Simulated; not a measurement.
CuO (Tenorite) under changes of volume

One of the cells (10.135 Å³/atom); the others are scaled copies at fixed shape and fractional positions:

```
Cu O
1.0
     2.34185   -1.71130    0.00000
     2.34185    1.71130    0.00000
    -0.85003    0.00000    5.05787
Cu O
2 2
Direct
  0.50000 0.00000 0.50000
  0.00000 0.50000 0.00000
  0.41840 0.58160 0.75000
  0.58160 0.41840 0.25000
```

```yaml
Program: an electronic-structure code
Functional: r2SCAN
Potentials_or_basis: built-in PAW
Cutoff: "500 eV (not typed: the program's choice for these potentials)"
k_mesh: 10 × 10 × 5
Occupations: fermi-dirac, width 0.05 eV
Spin: no spin polarisation
```

| volume (Å³/atom) | energy over the lowest point (meV/atom) | pressure (GPa) | largest force (eV/Å) |
| --- | --- | --- | --- |
| 9.527 | 18.11 | 11.6 | 0.069 |
| 9.730 | 6.53 | 6.8 | 0.147 |
| 9.932 | 0.69 | 2.5 | 0.219 |
| 10.135 | 0.00 | -1.3 | 0.285 |
| 10.338 | 3.89 | -4.7 | 0.346 |
| 10.540 | 11.87 | -7.8 | 0.402 |
| 10.743 | ? | ? | ? |

Question: What does the run at 10.743 Å³/atom give?

Answer: Energy over the lowest point 23.51 meV/atom; pressure -10.5 GPa; largest force 0.453 eV/Å.

Worked out: A Birch-Murnaghan fit of order 3 (a polynomial in V^(-2/3)) to the other rows has its minimum at 10.06 Å³/atom with B0 = V·E''(V) = 187 GPa and B' = 4.5 at fixed shape and positions, which overstates the stiffness. It gives 23.58 meV/atom at 10.743 Å³/atom, against the run's 23.51, and -dE/dV = -10.6 GPa, against -10.5.

Energies are extrapolated to zero smearing.

Caveats: the run has no spin polarisation; the PAW data sets come from PBE, with cores solved anew for the run's functional, which leaves a small shift of forces and pressure.

Time and hardware: 7 timed runs behind this (r2SCAN single point; inputs of 4 atoms) needed 9.8 to 12 s of wall time each (median 12 s), on 2 threads of Arm Neoverse V1. Launch command: `dft run input.yaml --threads 2 --pin off --max-ram 5632MiB --backend cpu --events-out ev --progress --plain --runs-dir out`. The hosts were shared, so the times are rough. The program was a development build.
